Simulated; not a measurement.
**SrN₂: electron density at the nuclei under pressure**

```yaml
crystal:
  lattice:
    - [-1.90595, 1.90595, 3.14130]
    - [1.90595, -1.90595, 3.14130]
    - [1.90595, 1.90595, -3.14130]
  atoms:
    - { symbol: Sr, position: [0.00000, 0.00000, 0.00000] }
    - { symbol: N, position: [0.40240, 0.40240, 0.00000] }
    - { symbol: N, position: [0.59760, 0.59760, 0.00000] }
```

Atoms are numbered in the order listed.

Conventional cell: a = 3.812 Å, b = 3.812 Å, c = 6.283 Å, α = 90.00°, β = 90.00°, γ = 90.00°. Sr (atom 1) has 10 N at 2.53 to 2.76 Å as nearest neighbours. N (atom 2) has 1 N at 1.23 Å as nearest neighbours.

The geometry is COD entry 1534678, unchecked; take it as a test cell.

Computed with an electronic-structure code, DFT, PBEsol, all-electron PAW with datasets made for the crystal, scalar-relativistic.

Numerical set-up: a Γ-centred 11×11×11 k mesh, Fermi–Dirac smearing of 0.01 eV, cutoff 940 eV (chosen by the program for this cell), no spin polarisation.

The contact density is the mean electron density over the nuclear volume; its changes follow the s electrons' response to bonding and compression. Changes below are taken from the unscaled cell, where it is 400442 e/Å³ at Sr1, 1407.32 e/Å³ at N2.

Volumes at which the program chose other datasets or cutoffs are left out.

| V/V(cell) | P (GPa) | Δρ(0) Sr1 (e/Å³) | Δρ(0) N2 (e/Å³) |
| --- | --- | --- | --- |
| 0.9400 | 6.5 | ? | ? |
| 1.0000 | -0.8 | 0.00 | 0.00 |
| 1.0100 | -1.8 | -0.08 | 0.03 |
| 1.0200 | -2.8 | ? | 0.05 |

(1) What belongs in the row "0.9400", column "Δρ(0) Sr1 (e/Å³)"?

(2) Give the missing entry: row "0.9400", column "Δρ(0) N2 (e/Å³)".

(3) Give the missing entry: row "1.0200", column "Δρ(0) Sr1 (e/Å³)".

The datasets are made afresh for each cell, so very small changes are uncertain.

Results:

(1) 0.54.

(2) -0.14.

(3) -0.16.

Time and hardware: 4 timed runs behind this (inputs of 3 atoms) took 43 to 69 s of wall time each, on one thread of Arm Neoverse V1 or Intel Xeon Platinum 8259CL (Skylake/Cascade Lake). Launch command: `dft run input.yaml --threads 1 --pin off --max-ram 4096MiB --backend cpu --events-out ev --progress --plain --runs-dir out`. The hosts were shared with other jobs. The program was a development build.
